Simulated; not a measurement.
**A run on SnAu that went wrong**

Someone meant to compute SnAu with PBE, plane waves and PAW and wrote this input.

```yaml
crystal:
  lattice:
    - [4.3139984447, 0.0, 0.0]
    - [-2.1569992223, 3.736032245, 0.0]
    - [0.0, 0.0, 5.512]
  atoms:
    - { symbol: Sn, position: [0.3869319927, 0.6675045921, 0.2709902732] }
    - { symbol: Sn, position: [0.6575055579, 0.334628863, 0.7966102136] }
    - { symbol: Au, position: [-0.029070367, -0.0190672348, 0.0382256866] }
    - { symbol: Au, position: [0.0153850556, 0.0154133726, 0.4724475761] }
basis:
  ecutwfc: 420
kpoints:
  mp_grid: { grid: [6, 6, 4] }
hamiltonian:
  xc: pbe
scf:
  occupations: { method: gaussian, width: 0.1 }
output:
  forces: true
  stress: true
  eigenvalues: true
relax:
  adjacent_minimum: "off"
  f_tol: 0.005
  max_steps: 1
  cell: { stress_tol: 0.05 }
```

Command:

```bash
dft run input.yaml --threads 1 --pin off --max-ram 2560MiB --backend cpu --events-out ev --progress --plain --runs-dir out
```

Output, shortened (HF is the Harris–Foulkes energy, dr2 the density residual in eV):

```text
Pseudopotential: Sn, paw, valence charge 14, recommended cutoff 420 eV (normal)
Pseudopotential: Au, paw, valence charge 19, recommended cutoff 420 eV (normal)
Crystal: 4 atoms, lattice volume = 88.838 Å³
Basis set: ecut = 420 eV, 1753 PW (Γ), exchange–correlation on 60×60×80 points (8 copies of the dense FFT grid, shifted against one another)
Bands: 40, of which v1, the nominal top of the filled ones, is band 33 counted from 1 (32 counted from 0)
Symmetry: 1 space group operations
Space group: P1 (ITA 1), of the structure as read, at distance tolerance 4.5e-5 Å
k-points: 76 of 144 (time reversal used)
Initial density: superposition of atomic densities, corrected by the library's trained network
SCF iter   1: HF=-38346.414116 eV  Δρ=2.32e-3  dr2=2.85e-3
SCF iter   2: HF=-38346.415742 eV  Δρ=1.09e-3  dr2=1.42e-3
SCF iter   3: HF=-38346.415349 eV  Δρ=3.88e-4  dr2=2.19e-4
SCF iter   4: HF=-38346.415308 eV  Δρ=1.14e-4  dr2=1.30e-5
   ...
SCF iter   7: HF=-38346.415310 eV  Δρ=2.50e-6  dr2=8.10e-9
SCF iter   8: HF=-38346.415310 eV  Δρ=7.59e-7  dr2=4.40e-10
SCF iter   9: F=-38346.415310 eV  HF=-38346.415310 eV  Δρ=2.06e-7  dr2=3.86e-11
SCF 1 converged in 9 iterations: F = -38346.415310 eV  dr2 = 3.86e-11
relax step   1: F+E_penalty+E_count = -38346.41531012 eV  Δ(F+E_penalty+E_count) = +0.000e0 eV  max|allowed force component| = 5.970e0 eV/Å  Δτ_max = 0.0000 Å  P = +15.312 GPa  Ω = 88.838 Å³  (9 SCF iters, accepted)
Step failed. What follows is not a result of the run: it is the report of the last solve that finished, which converged after 9 SCF iterations.
Free energy (F): -38346.415310 eV
E sigma→0 (E₀):  -38346.410145 eV
Entropy (-TS):   -0.010330 eV (-2.582 meV/atom)
Fermi energy:    14.875646 eV
--- Forces (eV/Å), atoms counted from 1 ---
  atom   1  Sn    -2.41069722    -0.70811589     0.38779492
  atom   2  Sn    -0.03847240    -0.21700449    -0.81693632
  atom   3  Au     1.27424462     0.63593121    -5.54067394
  atom   4  Au     1.17492809     0.28919291     5.96981472
--- Stress (GPa, compression-positive) ---
       11.394290       5.476414      -0.207207
        5.476414      11.274324       0.297120
       -0.207207       0.297120      23.267599
  P = ⅓ Tr σ = 15.3121 GPa (153.121 kbar)
```

Problem. What is the cause?
A. An atom listed twice
B. A key that the program doesn't know
C. A charge on a gapped cell under fixed occupations
D. An SCF threshold too tight for the iterations allowed
E. A relaxation cut at too few steps

Solution. E. Forces or stress still stood over their tolerances at the last step allowed. The cure is more steps.

Mended input, as a difference:

```diff
 relax:
-  max_steps: 1
+  max_steps: 100
```

The mended run converges, with a pressure of -0.02 GPa, no gap.

Time of the mended run: 2.5 min on 1 thread of Arm Neoverse V2, on a shared host, peak memory 0.48 GiB.